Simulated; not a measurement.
## Na2Te: the effect of functional

The system is Na2Te.

```
CELL_PARAMETERS angstrom
0.00000 3.63246 3.63246
3.63246 0.00000 3.63246
3.63246 3.63246 0.00000
ATOMIC_POSITIONS crystal
Te 0.00000 0.00000 0.00000
Na 0.75000 0.75000 0.75000
Na 0.25000 0.25000 0.25000
```

The cell isn't the ideal one: volume scaled by 0.98.

Alike in all runs:

* Program: an electronic-structure code
* Task: single point
* Potentials or basis: all-electron LAPW, scalar-relativistic
* Cutoff: 134 eV (chosen from the basis error)
* Basis error allowed: 0.002 eV/atom
* k mesh: 6 × 6 × 6
* Occupations: fermi-dirac, width 0.05 eV
* Spin: no spin polarisation

| functional | gap on the mesh (eV) | pressure (GPa) |
| --- | --- | --- |
| LDA | ? | ? |
| PBEsol | 2.00 | -0.1 |
| r2SCAN | 2.69 | 0.1 |

Question: What does the run with functional LDA give?

Answer: gap on the mesh 1.89 eV; pressure -1.3 GPa.

Caveats: spin-orbit coupling is left out, which moves the levels of the heavy elements.

Wall time of the runs with 3 atoms in the input: LDA single point, 2.2 s; PBEsol single point, 2.3 s; r2SCAN single point, 2.9 s. They ran on 2 threads of Arm Neoverse V1. The times give a sense of scale, and aren't a controlled comparison. The hosts were shared, so the times are rough. The program was a development build.
